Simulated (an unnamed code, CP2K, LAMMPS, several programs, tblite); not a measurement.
Energy against volume for an 8-atom cell of Si₇Ge (P-43m) from a materials database, at fixed shape and fractional coordinates, computed by several methods (PBE and r2SCAN, where shown, with plane waves in the unnamed code); the cell shown is that of r2SCAN. With free coordinates or axes held, a curve is too stiff, and on another method's shape its minimum isn't the method's own volume. It is cubic, P-43m (No. 215); a = 5.468 Å in the conventional setting, 20.44 Å³ an atom. Si is surrounded by 3 Si at 2.36 Å and 1 Ge at 2.39 Å; Si is surrounded by 4 Si at 2.36 Å; Ge is surrounded by 4 Si at 2.39 Å. Calculated for a static, non-magnetic cell. Energies count from each curve's lowest point; fits are third-order Birch-Murnaghan.

```xyz
8
Lattice="5.4684 0.0000 0.0000 0.0000 5.4684 0.0000 0.0000 0.0000 5.4684" Properties=species:S:1:pos:R:3 pbc="T T T"
Si    1.3807    1.3807    1.3807
Si    0.0000    2.7342    2.7342
Si    2.7342    2.7342    0.0000
Si    2.7342    0.0000    2.7342
Si    4.0877    1.3807    4.0877
Si    4.0877    4.0877    1.3807
Si    1.3807    4.0877    4.0877
Ge    0.0000    0.0000    0.0000
```

GFN2-xTB (tblite), on the shape of the cell shown, as a cluster of 64 atoms at the zone centre:

| V (Å³/atom) | E (meV/atom) |
| --- | --- |
| 17.988 | 64.40 |
| 19.214 | 0.00 |
| 20.441 | 0.50 |
| 21.667 | 42.01 |
| 22.893 | 107.98 |

V₀ = 19.79 Å³ an atom and B₀ = 109 GPa.

SiCGe.tersoff (LAMMPS), on the shape of its own relaxed cell:
```
V (Å³/atom)  E (meV/atom)
     19.115         24.15
     19.725          5.71
     20.335          0.00
     20.945          5.14
     21.555         19.52
```
V₀ = 20.33 Å³ an atom and B₀ = 95 GPa.

PBE/SZV (CP2K), on the shape of the cell shown:
```
V (Å³/atom)  E (meV/atom)
     17.988        215.20
     19.214         82.13
     20.441         16.18
     21.667          0.00
     22.893         20.70
```
V₀ = 21.53 Å³ an atom and B₀ = 87 GPa.

Problem. PBE/DZVP (CP2K), on the shape of the cell shown, gives
```csv
V (Å³/atom),E (meV/atom)
17.988,127.47
19.214,34.72
20.441,0.00
21.667,7.80
22.893,46.58
```
What equilibrium volume and bulk modulus follow?

Solution. V₀ = 20.78 Å³ an atom and B₀ = 85 GPa.

Problem. PBE, on the shape of its own relaxed cell, gives

| V (Å³/atom) | E (meV/atom) |
| --- | --- |
| 19.558 | 22.36 |
| 20.182 | 5.31 |
| 20.806 | 0.00 |
| 21.430 | 4.70 |
| 22.055 | 17.89 |

What equilibrium volume and bulk modulus follow?

Solution. V₀ = 20.81 Å³ an atom and B₀ = 85 GPa.

Wall-clock times: PBE single point in the unnamed code (5 runs, 8 atoms), 2.2 to 4.9 s each on 2 threads. They ran on Arm Neoverse V2. Each time covers all that its run computed. The hosts were shared, and the unnamed code was a development build.
